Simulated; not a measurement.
Relaxed sheet of ZrBrN, cell area A = 14.788 Å²:

```yaml
crystal:
  lattice:
    - [3.60174, 0.00000, 0.00000]
    - [0.00000, 4.10571, 0.00000]
    - [0.00000, 0.00000, 37.87537]
  periodic: [true, true, false]
  atoms:
    - { symbol: Br, position: [0.00000, 0.00000, 0.42134] }
    - { symbol: Zr, position: [0.50000, 0.00000, 0.47662] }
    - { symbol: N, position: [0.50000, 0.50000, 0.49251] }
    - { symbol: N, position: [0.00000, 0.00000, 0.50749] }
    - { symbol: Zr, position: [0.00000, 0.50000, 0.52338] }
    - { symbol: Br, position: [0.50000, 0.50000, 0.57866] }
```

These are results of DFT PBE+D3(BJ), scalar-relativistic, plane waves, PAW, not measurements. Settings: cutoff 420 eV, Γ-centred mesh 8×8×1 on the computed 6-atom cell, Gaussian smearing of 0.02 eV; no spin polarisation. No periodic images along c.

Under biaxial strain, atoms relaxed, stress positive in compression; ΔE is the free energy at this smearing, of which the stress is the derivative:

```
strain (%)  σxx (N/m)  σyy (N/m)  ΔE (meV/cell) thickness (Å)
        -2      3.755      3.415          63.74          6.059
        +2     -3.306     -3.017          60.56          5.863
```

Q: Which in-plane elastic constants follow from the stresses?

A: With εxx = εyy = ε the tension along x is (C11 + C12)ε. The central difference gives C11 + C12 = (3.755 − (-3.306))/0.04 = 176.5 N/m and C22 + C12 = 160.8 N/m. The layer modulus for a change of area, (C11 + C22 + 2C12)/4, is 84.3 N/m.

Q: Do the energies agree?

A: The second difference [ΔE(−ε) + ΔE(+ε)]/(A·ε²) = (63.74 + 60.56) meV/(14.788 Å² × 0.0004) × 16.02 N/m per eV/Å² = 336.6 N/m should equal C11 + C22 + 2C12 = 337.3 N/m; they differ by 0.2 %, so the two routes agree. The stress in compression and in tension differ in size because of the third-order constants.

Q: The unstrained thickness between the outer atoms is 5.958 Å. How does it respond?

A: d ln t/dε = (5.863 − 6.059)/(5.958 × 0.04) = -0.82: the sheet thins as it is stretched, as its bonds turn towards the plane.

Q: The gap on the k mesh is 2.044 eV at −2 %, 1.845 eV unstrained and 1.660 eV at +2 %. What is its slope?

A: On the stretched side -93 meV a percent, on the compressed side -100 meV a percent.

Wall times with 6 atoms in the input, where recorded: PBE+D3(BJ) relaxation (5 runs), 66 to 90 s each on 2 threads; PBE+D3(BJ) cell relaxation (2 runs), 75 to 81 s each on 1 to 2 threads. The processor wasn't recorded. Launch command of the longest: `dft run input.yaml --threads 2 --pin off --max-ram 6144MiB --backend cpu --events-out ev --progress --plain --runs-dir out`. Each time covers all that its run computed. The program was a development build.
